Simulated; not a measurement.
# BaGaGeH under compression and expansion

```
Ba Ga Ge H
1.0
     4.37580    0.00000    0.00000
    -2.18790    3.78955    0.00000
     0.00000    0.00000    5.26870
Ba Ga Ge H
1 1 1 1
Cartesian
  0.0000 2.5264 0.0000
  0.0000 0.0000 2.9009
  2.1879 1.2632 2.3514
  0.0000 0.0000 4.6523
```

Conventional cell: a = 4.376 Å, b = 4.376 Å, c = 5.269 Å, α = 90.00°, β = 90.00°, γ = 120.00°. Ba (atom 1) has 3 H at 2.60 Å as nearest neighbours. Ga (atom 2) is surrounded by 1 H at 1.75 Å. Ge (atom 3) has 3 Ga at 2.59 Å as nearest neighbours. Around H (atom 4) lie 1 Ga at 1.75 Å.

The cell comes from COD entry 4124024, which wasn't checked; take it as a given geometry.

No spin–orbit coupling, which matters for the heavy atoms here.

Methods: DFT, PBEsol, all-electron LAPW, scalar-relativistic; DFT, PBEsol, PAW with the program's default frozen-core files, scalar-relativistic.

For LAPW: a Γ-centred 8×8×6 k mesh, Fermi–Dirac smearing of 0.02 eV, basis error target 1 meV/atom, no spin polarisation. PAW takes a cutoff of 420 eV at this cell (files made with PBE, cores remade for this functional). The runs share mesh, smearing and spin set-up. Plane-wave (PAW) pressures include the program's estimate of the Pulay term.

The cell above is scaled evenly, with fractional coordinates and shape held.

```csv
V/V(cell),V (Å³/atom),"P, LAPW (GPa)","P, PAW (GPa)","gap on the k mesh, LAPW (eV)","free energy over the lowest listed, PAW (meV/atom)"
0.9400,20.531,0.12,0.11,0.34,0.0
0.9600,20.968,?,?,?,?
0.9800,21.405,-1.90,-1.91,0.11,5.1
0.9900,21.623,-2.33,-2.33,0.07,8.0
1.0000,21.842,-2.72,-2.73,0.05,11.5
1.0100,22.060,-3.10,-3.11,0.04,15.5
1.0200,22.279,-3.46,-3.47,0.04,19.9
1.0400,22.715,-4.13,-4.14,0.04,30.3
1.0600,23.152,-4.72,-4.73,0.04,42.4
```

Task: Fill in the row V/V(cell) = 0.9600.

Result: P, LAPW (GPa) = -0.95, P, PAW (GPa) = -0.96, gap on the k mesh, LAPW (eV) = 0.22, free energy over the lowest listed, PAW (meV/atom) = 1.2.

Task: What do Birch–Murnaghan fits to the pressures give?

Result: LAPW: V0 = 20.58 Å³/atom, B0 = 52 GPa, B0′ = 4.6; PAW: V0 = 20.57 Å³/atom, B0 = 52 GPa, B0′ = 4.6.

PAW's V0 lies -0.01 % from the all-electron value and its B0 0.1 %. With shape and internal coordinates held, B0 is an upper bound to the relaxed modulus.

Time and hardware: 18 timed runs behind this (inputs of 4 atoms) took 14 s to 4.2 min of wall time each (median 1.7 min), on one thread of Arm Neoverse V2 or Intel Xeon at 2.5 GHz (Skylake/Cascade Lake). Launch command: `dft run input.yaml --threads 1 --pin off --max-ram 4096MiB --backend cpu --events-out ev --progress --plain --runs-dir out`. The hosts were shared, so the times are rough. The program was a development build.
